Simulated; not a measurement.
FeGe: the effect of target pressure

Crystal: FeGe.

```xyz
6
Lattice="4.9976 0.0000 0.0000 -2.4988 4.3281 0.0000 0.0000 0.0000 4.1158" Properties=species:S:1:pos:R:3 pbc="T T T"
Ge    2.4988    1.4427    2.0579
Ge    0.0000    2.8854    2.0579
Ge    0.0000    0.0000    0.0000
Fe   -1.2494    2.1640    0.0000
Fe    1.2494    2.1640    0.0000
Fe    2.4988    0.0000    0.0000
```

The cell is a database's computed one.

Alike in all runs:

```yaml
Program: an electronic-structure code
Task: relaxation of cell and atoms
Functional: PBEsol
Potentials_or_basis: built-in PAW
Cutoff: "420 eV (not typed: the program's choice for these potentials)"
k_mesh: 6 × 6 × 7
Occupations: fermi-dirac, width 0.05 eV
Spin: collinear spin, ferromagnetic start
Starting_moments: "[0.0, 0.0, 0.0, 3.0, 3.0, 3.0] μB"
```

Each run relaxes the cell or the atoms first.

| target pressure | relaxed volume (Å³/atom) | moment (μB) |
| --- | --- | --- |
| 0 GPa | 13.79 | 3.91 |
| 2 GPa | 13.63 | 3.85 |
| 5 GPa | 13.41 | 3.74 |
| 10 GPa | 13.07 | 3.54 |
| 20 GPa | ? | ? |
| 30 GPa | 12.08 | 3.14 |

Problem. What does the run with target pressure 20 GPa give?

Solution. Relaxed volume 12.52 Å³/atom; moment 3.21 μB.

Worked out: In Murnaghan's law V^(-B') rises as a straight line in P. The other rows fit best with B' = 4.5, V0 = 13.79 Å³/atom and B0 = 166 GPa, which gives 12.52 Å³/atom at 20 GPa, against the run's 12.52. A parabola through the other rows of the moment, of slope -0.0207 μB per GPa there, gives 3.29 μB, against the run's 3.21.

Caveats: the plane-wave basis is chosen anew once the cell has moved, so the energies of steps on either side of that aren't comparable; the PAW data sets come from PBE, with cores solved anew for the run's functional, which leaves a small shift of forces and pressure; the volume moved by over 15 % (some runs).

Time and hardware: 6 timed runs behind this (PBEsol cell relaxation; inputs of 6 atoms) took 98 s to 1.9 min of wall time each (median 1.8 min), on 2 threads of AMD EPYC (Zen 3). Launch command: `dft run input.yaml --threads 2 --pin off --max-ram 5632MiB --backend cpu --events-out ev --progress --plain --runs-dir out`. The hosts were shared, and the program was a development build.
